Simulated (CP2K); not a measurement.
# YSb (Fm-3m) in CP2K: notebook

Runs on YSb. Level: PBE. Tasks: single point.

All numbers are computed with CP2K 2026.2; they aren't measurements. Logs are shortened: lines on timing, memory, paths and dates and some standing lists are left out, and cuts for length are marked.

**1. Starting point**

It takes space group Fm-3m (No. 225, cubic). Conventional cell: a = 6.190 Å, b = 6.190 Å, c = 6.190 Å, α = 90.00°, β = 90.00°, γ = 90.00°. Around Sb (site symmetry m-3m) lie 6 Y at 3.09 to 3.10 Å. Y (site symmetry m-3m) has 6 Sb at 3.09 to 3.10 Å as nearest neighbours.

**2. Single point, PBE**

Contents of ysb_scf.inp:

```
&GLOBAL
  PROJECT ysb_scf
  RUN_TYPE ENERGY_FORCE
  PRINT_LEVEL LOW
&END GLOBAL
&FORCE_EVAL
  METHOD QS
  STRESS_TENSOR ANALYTICAL
  &DFT
    BASIS_SET_FILE_NAME BASIS_MOLOPT_UZH
    POTENTIAL_FILE_NAME POTENTIAL_UZH
    &MGRID
      CUTOFF 450
      REL_CUTOFF 60
      NGRIDS 5
    &END MGRID
    &QS
      METHOD GPW
      EPS_DEFAULT 1.0E-10
    &END QS
    &KPOINTS
      SCHEME MONKHORST-PACK 8 8 8
      GAMMA_CENTERED T
      SYMMETRY T
      SYMMETRY_BACKEND SPGLIB
    &END KPOINTS
    &SCF
      SCF_GUESS ATOMIC
      EPS_SCF 1.0E-6
      MAX_SCF 100
      ADDED_MOS 13
      CHOLESKY OFF
      EPS_EIGVAL 1.0E-7
      &DIAGONALIZATION ON
        ALGORITHM STANDARD
      &END DIAGONALIZATION
      &MIXING ON
        METHOD BROYDEN_MIXING
        ALPHA 0.4
        BETA 1.5
        NBUFFER 8
      &END MIXING
      &SMEAR ON
        METHOD GAUSSIAN
        SIGMA [eV] 0.02
      &END SMEAR
    &END SCF
    &XC
      &XC_FUNCTIONAL PBE
      &END XC_FUNCTIONAL
    &END XC
    &PRINT
      &KPOINTS ON
      &END KPOINTS
      &MULLIKEN ON
      &END MULLIKEN
      &MO ON
        ENERGIES T
        OCCUPATION_NUMBERS T
        &EACH
          QS_SCF 0
        &END EACH
        ADD_LAST NUMERIC
      &END MO
      &E_DENSITY_CUBE ON
        STRIDE 1
      &END E_DENSITY_CUBE
      &V_HARTREE_CUBE ON
        STRIDE 1
      &END V_HARTREE_CUBE
      &ELF_CUBE ON
        STRIDE 1
      &END ELF_CUBE
    &END PRINT
  &END DFT
  &SUBSYS
    &CELL
      A 4.3769909755 0.0000000000 0.0000000000
      B 2.1884954878 3.7905853770 0.0000000000
      C 2.1884954878 1.2635284590 3.5737981663
      PERIODIC XYZ
    &END CELL
    &COORD
      SCALED
      Sb  0.0000000000 0.0000000000 0.0000000000
      Y   0.5000000000 0.5000000000 0.5000000000
    &END COORD
    &KIND Sb
      BASIS_SET TZVP-MOLOPT-PBE-GTH-q5
      POTENTIAL GTH-PBE-q5
    &END KIND
    &KIND Y
      BASIS_SET TZVP-MOLOPT-PBE-GTH-q11
      POTENTIAL GTH-PBE-q11
    &END KIND
    &PRINT
      &ATOMIC_COORDINATES ON
      &END ATOMIC_COORDINATES
      &CELL ON
      &END CELL
    &END PRINT
  &END SUBSYS
  &PRINT
    &FORCES ON
    &END FORCES
    &STRESS_TENSOR ON
    &END STRESS_TENSOR
  &END PRINT
&END FORCE_EVAL
```

Potentials or basis: POTENTIAL_UZH Sb GTH-PBE-q5, Y GTH-PBE-q11; TZVP-MOLOPT-PBE-GTH basis.

Started as:

```
> OMP_NUM_THREADS=1 cp2k.psmp -i ysb_scf.inp -o ysb_scf.out
```

ysb_scf.out:

```text

 CP2K| version string:                                       CP2K version 2026.2
 CP2K| Input file name                                               ysb_scf.inp

 GLOBAL| Force Environment number                                              1
 GLOBAL| Basis set file name                                    BASIS_MOLOPT_UZH
 GLOBAL| Potential file name                                       POTENTIAL_UZH
 GLOBAL| MM Potential file name                                     MM_POTENTIAL
 GLOBAL| Coordinate file name                                      __STD_INPUT__
 GLOBAL| Method name                                                        CP2K
 GLOBAL| Project name                                                    ysb_scf
 GLOBAL| Run type                                                   ENERGY_FORCE
 GLOBAL| FFT library                                                       FFTW3
[... 6 lines left out ...]
 GLOBAL| Total number of message passing processes                             1
 GLOBAL| Number of threads for this process                                    1
 GLOBAL| CPU model name                                                  UNKNOWN

 CELL| Volume [angstrom^3]:                                            59.294165
 CELL| Vector a [angstrom]:       4.377     0.000     0.000   |a| =     4.376991
 CELL| Vector b [angstrom]:       2.188     3.791     0.000   |b| =     4.376991
 CELL| Vector c [angstrom]:       2.188     1.264     3.574   |c| =     4.376991
 CELL| Angle (b,c), alpha [degree]:                                    60.000000
 CELL| Angle (a,c), beta  [degree]:                                    60.000000
 CELL| Angle (a,b), gamma [degree]:                                    60.000000
 CELL| Numerically orthorhombic:                                              NO
 CELL| Periodicity                                                           XYZ

 CELL_REF| Volume [angstrom^3]:                                        59.294165
 CELL_REF| Vector a [angstrom     4.377     0.000     0.000   |a| =     4.376991
 CELL_REF| Vector b [angstrom     2.188     3.791     0.000   |b| =     4.376991
 CELL_REF| Vector c [angstrom     2.188     1.264     3.574   |c| =     4.376991
 CELL_REF| Angle (b,c), alpha [degree]:                                60.000000
 CELL_REF| Angle (a,c), beta  [degree]:                                60.000000
 CELL_REF| Angle (a,b), gamma [degree]:                                60.000000
 CELL_REF| Numerically orthorhombic:                                          NO
 CELL_REF| Periodicity                                                       XYZ
[... 12 lines left out ...]
                             - Atoms:                                          2
                             - Shell sets:                                     2
                             - Shells:                                        18
                             - Primitive Cartesian functions:                 11
                             - Cartesian basis functions:                     59
                             - Spherical basis functions:                     52

[... 93 lines left out ...]
     4 Broy./Diag. 0.40E+00    5.8     0.00261996       -43.7870985832  1.03E-01
     5 Broy./Diag. 0.40E+00    5.8     0.00391646       -43.7970148133 -9.92E-03
     6 Broy./Diag. 0.40E+00    5.8     0.00027484       -43.8049592319 -7.94E-03
     7 Broy./Diag. 0.40E+00    5.8     0.00044605       -43.8042112880  7.48E-04
     8 Broy./Diag. 0.40E+00    5.8     0.00024407       -43.8034336362  7.78E-04
     9 Broy./Diag. 0.40E+00    5.8     0.00017141       -43.8029609128  4.73E-04
    10 Broy./Diag. 0.40E+00    5.8     0.00005737       -43.8028599876  1.01E-04
    11 Broy./Diag. 0.40E+00    5.8     0.00000393       -43.8028526128  7.37E-06
    12 Broy./Diag. 0.40E+00    5.8     0.00000907       -43.8028581278 -5.51E-06
    13 Broy./Diag. 0.40E+00    5.8     0.00000067       -43.8028589568 -8.29E-07

  *** SCF run converged in    13 steps ***

  Electronic density on regular grids:        -16.0000000000        0.0000000000
  Core density on regular grids:               15.9999999974       -0.0000000026
  Total charge density on r-space grids:       -0.0000000026
  Total charge density g-space grids:          -0.0000000026

  Overlap energy of the core charge distribution:               0.00000000000066
  Self energy of the core charge distribution:                -83.78097660017039
  Core Hamiltonian energy:                                     18.43901709525442
  Hartree energy:                                              28.04931605358498
  Exchange-correlation energy:                                 -6.51020578662250
  Smearing free energy correction:                             -0.00000971886872
  Fermi energy:                                                 0.24681131886059

  Total energy:                                               -43.80285895682155
  Total energy (extrapolated to sigma->0):                    -43.80285409738719

 MO| EIGENVALUES AND OCCUPATION NUMBERS FOR K POINT 1
 MO|
 MO|  Index      Eigenvalue [a.u.]        Eigenvalue [eV]             Occupation
 MO|      1              -1.326959             -36.108401               2.000000
 MO|      2              -0.594616             -16.180335               2.000000
 MO|      3              -0.591516             -16.095959               2.000000
 MO|      4              -0.591516             -16.095959               2.000000
 MO|      5              -0.069956              -1.903592               2.000000
 MO|      6               0.114159               3.106433               2.000000
[... 377 lines left out ...]
 MO|     20               0.807101              21.962330               0.000000
 MO|     21               0.835589              22.737540               0.000000
 MO| Sum:                                                              16.000000
 MO| E(Fermi):            0.246811 a.u.          6.716078 eV
 MO| Band gap:            0.122466 a.u.          3.332481 eV

 [... the levels of further k-points ...]

 The electron density is written in Cube    file format to the file:

 ysb_scf-ELECTRON_DENSITY-1_0.cube

 !-----------------------------------------------------------------------------!
                     Mulliken Population Analysis

 #  Atom  Element  Kind  Atomic population                           Net charge
       1     Sb       1          6.045614                             -1.045614
       2     Y        2          9.954386                              1.045614
 # Total charge                             16.000000                  0.000000

 !-----------------------------------------------------------------------------!

               ----- ELF is computed on the real space grid -----

 ELF is written in Cube    file format to the file:

 ysb_scf-ELF_S1-1_0.cube

 ENERGY| Total FORCE_EVAL ( QS ) energy [hartree]            -43.802858890078241

 FORCES| Atomic forces [hartree/bohr]
 FORCES|   Atom     x               y               z               |f|
 FORCES|      1  2.10967713E-16  8.20333548E-15  5.41322626E-15   9.83067846E-15
 FORCES|      2 -1.29031735E-14 -1.35890253E-14  1.06949884E-14   2.15762896E-14
 FORCES| Sum    -1.26922058E-14 -5.38568985E-15  1.61082146E-14
 FORCES| Total atomic force                                       2.12031206E-14

 STRESS| Analytical stress tensor [bar]
 STRESS|                        x                   y                   z
 STRESS|      x        7.36037446161E+03  -1.56008774337E-02  -1.17419946277E-02
 STRESS|      y       -1.56008774337E-02   7.36041538824E+03  -5.07708386670E-04
 STRESS|      z       -1.17419946277E-02  -5.07708386670E-04   7.36043567256E+03
 STRESS| 1/3 Trace                                             7.36040850747E+03
 STRESS| Determinant                                           3.98754645733E+11

 STRESS| Eigenvectors and eigenvalues of the analytical stress tensor [bar]
 STRESS|                        1                   2                   3
 STRESS| Eigenvalues   7.36036732348E+03   7.36042006438E+03   7.36043813454E+03
 STRESS|      x           0.937860700826     -0.277223930023     -0.208720383454
 STRESS|      y           0.306137094825      0.944202981293      0.121494071005
 STRESS|      z           0.163393344476     -0.177841566401      0.970399398310
```

It took 1.8 min on 1 thread of Arm Neoverse N1, shared host; peak memory 0.35 GiB.

Results:

```yaml
Free_energy: -1191.9364 eV
Pressure: 0.7 GPa
Band_gap_on_the_k_mesh: none (metal or under the smearing width)
Mulliken_charges: Sb -1.05; Y +1.05 e
```

Caveat: Mulliken charges move with the basis; the basis of atomic orbitals isn't converged, which shifts pressures, moduli and gaps. Spin-orbit coupling is left out, which matters for the levels of Sb.

**3. Single point, PBE**

Edit ysb_scf.inp of step 2 so:

```diff
@@ -9,4 +9,4 @@
   &DFT
-    BASIS_SET_FILE_NAME BASIS_MOLOPT_UZH
-    POTENTIAL_FILE_NAME POTENTIAL_UZH
+    BASIS_SET_FILE_NAME BASIS_MOLOPT
+    POTENTIAL_FILE_NAME GTH_POTENTIALS
     &MGRID
@@ -14,3 +14,3 @@
       REL_CUTOFF 60
-      NGRIDS 5
+      NGRIDS 4
     &END MGRID
@@ -18,6 +18,6 @@
       METHOD GPW
-      EPS_DEFAULT 1.0E-10
+      EPS_DEFAULT 1.0E-9
     &END QS
     &KPOINTS
-      SCHEME MONKHORST-PACK 8 8 8
+      SCHEME MONKHORST-PACK 6 6 6
       GAMMA_CENTERED T
@@ -43,4 +43,4 @@
       &SMEAR ON
-        METHOD GAUSSIAN
-        SIGMA [eV] 0.02
+        METHOD FERMI_DIRAC
+        ELECTRONIC_TEMPERATURE 580.23
       &END SMEAR
@@ -48,3 +48,7 @@
     &XC
-      &XC_FUNCTIONAL PBE
+      &XC_FUNCTIONAL
+        &GGA_X_PBE
+        &END GGA_X_PBE
+        &GGA_C_PBE
+        &END GGA_C_PBE
       &END XC_FUNCTIONAL
@@ -64,11 +68,2 @@
       &END MO
-      &E_DENSITY_CUBE ON
-        STRIDE 1
-      &END E_DENSITY_CUBE
-      &V_HARTREE_CUBE ON
-        STRIDE 1
-      &END V_HARTREE_CUBE
-      &ELF_CUBE ON
-        STRIDE 1
-      &END ELF_CUBE
     &END PRINT
@@ -88,3 +83,3 @@
     &KIND Sb
-      BASIS_SET TZVP-MOLOPT-PBE-GTH-q5
+      BASIS_SET DZVP-MOLOPT-SR-GTH-q5
       POTENTIAL GTH-PBE-q5
@@ -92,3 +87,3 @@
     &KIND Y
-      BASIS_SET TZVP-MOLOPT-PBE-GTH-q11
+      BASIS_SET DZVP-MOLOPT-SR-GTH-q11
       POTENTIAL GTH-PBE-q11
```

Potentials or basis: GTH_POTENTIALS Sb GTH-PBE-q5, Y GTH-PBE-q11; DZVP-MOLOPT-SR-GTH basis.

Started as:

```
> OMP_NUM_THREADS=1 cp2k.psmp -i ysb_scf.inp -o ysb_scf.out
```

Wall time 47 s (1 thread of Arm Neoverse V1, shared host); peak memory 0.31 GiB.

The run converged. Its results:

```yaml
Free_energy: -1195.3699 eV
Pressure: 0.8 GPa
Band_gap_on_the_k_mesh: none (metal or under the smearing width)
Mulliken_charges: Sb +0.09; Y -0.09 e
```

Levels at points of the mesh, in eV from the Fermi level:
```tsv
k point	band 5	band 6	band 7	band 8	band 9	band 10	band 11	band 12
(0.00, 0.00, 0.00)	-9.64	0.92	0.92	0.92	1.27	1.27	1.27	1.85
(0.00, 0.00, 0.50)	-8.16	-4.04	-1.61	-1.61	3.17	3.17	3.48	3.89
(0.00, 0.50, 0.50)	-8.47	-2.74	-0.56	-0.56	-0.29	2.67	3.03	3.74
```

Caveat: Mulliken charges move with the basis; the basis of atomic orbitals isn't converged, which shifts pressures, moduli and gaps. The run has no spin-orbit coupling, so splittings on Sb are missing.
